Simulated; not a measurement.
Relaxed lattice of Al3Ru2 against the functional

Method: plane-wave DFT with PAW (420 eV, 500 eV for r²SCAN). Each run relaxes cell and atoms to zero pressure from this start:

```yaml
crystal:
  lattice:
    - [-1.53890, 1.53890, 7.14310]
    - [1.53890, -1.53890, 7.14310]
    - [1.53890, 1.53890, -7.14310]
  atoms:
    - { symbol: Al, position: [0.00000, 0.00000, 0.00000] }
    - { symbol: Al, position: [0.80618, 0.80618, 0.00000] }
    - { symbol: Al, position: [0.19382, 0.19382, 0.00000] }
    - { symbol: Ru, position: [0.60587, 0.60587, 0.00000] }
    - { symbol: Ru, position: [0.39413, 0.39413, 0.00000] }
```

```
Γ-centred k-mesh : 16×16×16
occupation rule  : Gaussian smearing, 0.1 eV
spin treatment   : unpolarised
```

Lengths are those of the conventional cell, space group I4/mmm.

**Question.** Order by relaxed volume, smallest first.
A. PBEsol
B. r2SCAN
C. PBE
D. LDA

**Answer.** D (13.16 Å³/atom), A (13.46 Å³/atom), B (13.52 Å³/atom), C (13.81 Å³/atom).

```
functional a (Å) c (Å) volume (Å³/atom) gap on mesh (eV)
       LDA  3.051  14.132             13.16             metal
    PBEsol  3.073  14.252             13.46             metal
       PBE  3.102  14.360             13.81             metal
    r2SCAN  3.077  14.274             13.52             metal
```

Cost: 4 runs of about 13 core-minutes in all, on Arm Neoverse V1 (shared hosts).